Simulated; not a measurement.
Computed with DFT PBE, scalar-relativistic, plane waves, PAW. All cells share a 420 eV cutoff and Γ-centred k meshes spaced at most 0.3 Å⁻¹ (0.19 for metals, 2π included).

All energies are static (0 K, no zero-point motion). Only the structures computed here compete, so a lower one can exist. For metals, differences of a few meV/atom aren't resolved. No dispersion correction is applied, so the spacing between layers, chains or molecules is poorly fixed, and with it the volume and density (CuI P-3m1). Spin–orbit coupling is left out. No run is spin-polarised.

5 distinct structures were compared, and 2 of them are shown here.

Q: Order these relaxed structures of CuI by energy, lowest first, with the energy over the lowest of them.
A.

Space group P6_3mc (No. 186). a = 4.288 Å, b = 4.288 Å, c = 7.057 Å, α = 90.00°, β = 90.00°, γ = 120.00°
```json
{"atom": "Cu", "site": "2b", "symmetry": "3m.", "x": "0.6667", "y": "0.3333", "z": "0.8739"}
{"atom": "I", "site": "2b", "symmetry": "3m.", "x": "0.6667", "y": "0.3333", "z": "0.5011"}
```

B.

Space group P-3m1 (No. 164). a = 4.177 Å, b = 4.177 Å, c = 7.997 Å, α = 90.00°, β = 90.00°, γ = 120.00°
```csv
atom,site,symmetry,x,y,z
Cu,2d,3m.,0.6667,0.3333,0.5873
I,2d,3m.,0.3333,0.6667,0.7386
```

A: B (0 meV/atom), A (11 meV/atom).

Time and hardware: 13 of the runs behind this (PBE cell relaxation) took 4.4 s to 6 min of wall time each (median 47 s), on 1 to 4 threads of various AMD EPYC, Arm Neoverse and Intel Xeon processors (where recorded). Some hosts were shared with other jobs. The program was a development build.
